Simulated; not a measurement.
The system is EuF2.

```
Eu F
1.0
     0.00000    2.89800    2.89800
     2.89800    0.00000    2.89800
     2.89800    2.89800    0.00000
Eu F
1 2
Direct
  0.00000 0.00000 0.00000
  0.75000 0.75000 0.75000
  0.25000 0.25000 0.25000
```

* Program: an electronic-structure code
* Task: single point
* Functional: PBEsol
* Potentials or basis: built-in PAW
* Cutoff: 420 eV (not typed: the program's choice for these potentials)
* k mesh: 8 × 8 × 8
* Occupations: fermi-dirac, width 0.05 eV
* Spin: collinear spin, ferromagnetic start
* Starting moments: [7.0, 0.0, 0.0] μB

On this cell: pressure -1.3 GPa; largest force zero by symmetry; net moment 7.00 μB per cell; site moments Eu +6.71; F +0.00 μB; band gap on the k mesh none (metal or under the smearing width).

The same run follows on a disturbed copy (atoms moved at random, drawn with an rms of 0.05 Å):

```
Eu F
1.0
     0.00000    2.89800    2.89800
     2.89800    0.00000    2.89800
     2.89800    2.89800    0.00000
Eu F
1 2
Cartesian
  0.0030 0.0472 -0.0190
  4.3413 4.3654 4.3073
  1.4678 1.4306 1.4551
```

Question: What does the disturbed cell give?

Answer: The energy (extrapolated to zero smearing) moves by +3.0 meV/atom; pressure -1.2 GPa; largest force 0.232 eV/Å; net moment 7.00 μB per cell; site moments Eu +6.69; F -0.00 μB; band gap on the k mesh none (metal or under the smearing width).

Forces in eV/Å, atoms in the order of the input:
```
Eu   0.030 -0.147  0.018
F    0.054 -0.024  0.113
F   -0.084  0.172 -0.131
```

Stress tensor (GPa, compression positive):
```
-1.19 -0.44  0.35
-0.44 -1.20 -0.25
 0.35 -0.25 -1.17
```

Caveats: spin-orbit coupling is left out, which moves the levels of the heavy elements; a cell with one magnetic atom can't hold antiferromagnetic order, which such compounds often take; without U or exact exchange the f levels are misplaced, which can close gaps and shift moments and volumes; the PAW data sets come from PBE, with cores solved anew for the run's functional, which leaves a small shift of forces and pressure.

Run times: of two timed runs behind this (PBEsol single point; inputs of 3 atoms), the shorter took 4.6 s of wall time and the longer 54 s, on 2 threads of Arm Neoverse V1. Launch command: `dft run input.yaml --threads 2 --pin off --max-ram 5632MiB --backend cpu --events-out ev --progress --plain --runs-dir out`. The hosts were shared, so the times are rough. The program was a development build.
